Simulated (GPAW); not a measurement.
Runs of GPAW 26.7.0 on CdSe (Cadmoselite). Symmetry: P6_3mc, No. 186, hexagonal system. Conventional cell: a = 4.300 Å, b = 4.300 Å, c = 7.020 Å, α = 90.00°, β = 90.00°, γ = 120.00°. Cd (site symmetry 3m) has 4 Se at 2.61 to 2.70 Å as nearest neighbours. Se (site symmetry 3m) has 4 Cd at 2.61 to 2.70 Å as nearest neighbours. 

| task | level | potentials or basis | spin | cell | k mesh | cutoff (eV) | maxiter | optimizer | fmax | max steps | band path | other keys | gap on the mesh (eV) | pressure (GPa) | relaxed volume (Å³/atom) | largest force (eV/Å) |
| --- | --- | --- | --- | --- | --- | --- | --- | --- | --- | --- | --- | --- | --- | --- | --- | --- |
| relaxation of cell and atoms | r4SCAN | GPAW PAW data sets (gpaw-data 1.2.1), pw | off | relaxed | 5 × 5 × 3 | 600 | 150 | BFGS | 0.05 eV/Å | 40 | - | - | 1.00 | 0.0 | 28.52 | 0.03 |
| band structure | optPBE-vdW | GPAW PAW data sets (gpaw-data 1.2.1), pw | SOC, no magnetisation | as given | 5 × 5 × 3 | 600 | 150 | - | - | - | GMKGALHA,LM,KH | - | 0.57 | - | - | (b) |
| relaxation of cell and atoms | PBEsol | PAW data sets generated in the run's folder for this functional, pw | off | relaxed | 5 × 5 × 3 | 600 | 150 | FIRE | 0.02 eV/Å | 40 | - | - | 0.55 | 0.0 | (c) | 0.01 |
| single point | PBE | GPAW PAW data sets (gpaw-data 1.2.1), pw | off | as given | 11 × 11 × 6 | 600 | 75 | - | - | - | - | several, not listed | (a) | 2.8 | - | 0.28 |
| band structure | PBE | JTH PAW 2.0, PBE, pw | off | as given | 5 × 5 × 3 | 600 | 150 | - | - | - | GMKGALHA,LM,KH | - | 0.69 | 4.1 | - | 0.29 |
| relaxation of cell and atoms | r2SCAN | GPAW PAW data sets (gpaw-data 1.2.1), pw | off | relaxed | 5 × 5 × 3 | 600 | 150 | BFGS | 0.02 eV/Å | 60 | - | - | 1.09 | 0.0 | 28.82 | 0.01 |
| single point | PBE | GPAW PAW data sets (gpaw-data 1.2.1), pw | off | as given | 5 × 5 × 3 | 900 | 75 | - | - | - | - | several, not listed | 0.69 | 2.8 | - | 0.28 |
| relaxation of cell and atoms | r2SCAN+D3(BJ) | GPAW PAW data sets (gpaw-data 1.2.1), pw | off | relaxed | 5 × 5 × 3 | 600 | 150 | BFGS | 0.02 eV/Å | 60 | - | - | 1.13 | -0.1 | 28.39 | 0.02 |

Alike in all rows: smearing fermi-dirac 0.05 eV.

Q: Fill in the values left out.

A: (a) 0.70; (b) 0.31; (c) 28.06.

Caveats: the real-space grid changes only in steps as the cell moves (some runs); the PAW data sets were made with another functional, which shifts forces and pressure a little (some runs); spin-orbit coupling was added after a scalar SCF, so levels and gaps hold it while energy, forces, pressure and moments don't (some runs); this program's spin-orbit splittings come out too wide for heavy elements (some runs); the program truncates these outside data sets (some runs).

A k mesh can miss the band edges, and rows without SOC leave out spin-orbit coupling on Cd, Se.

Wall times with 4 atoms in the input: PBE single point (2 runs), 41 to 96 s each; optPBE-vdW band structure, 2.9 min; PBE band structure, 4.9 min; PBEsol cell relaxation, 5.8 min; r4SCAN cell relaxation, 6.7 min; r2SCAN cell relaxation, 7.6 min; r2SCAN+D3(BJ) cell relaxation, 9 min. They ran on one thread of various Arm Neoverse and Intel Xeon processors. This isn't a like-for-like benchmark. The hosts were shared with other jobs, which can slow a run.
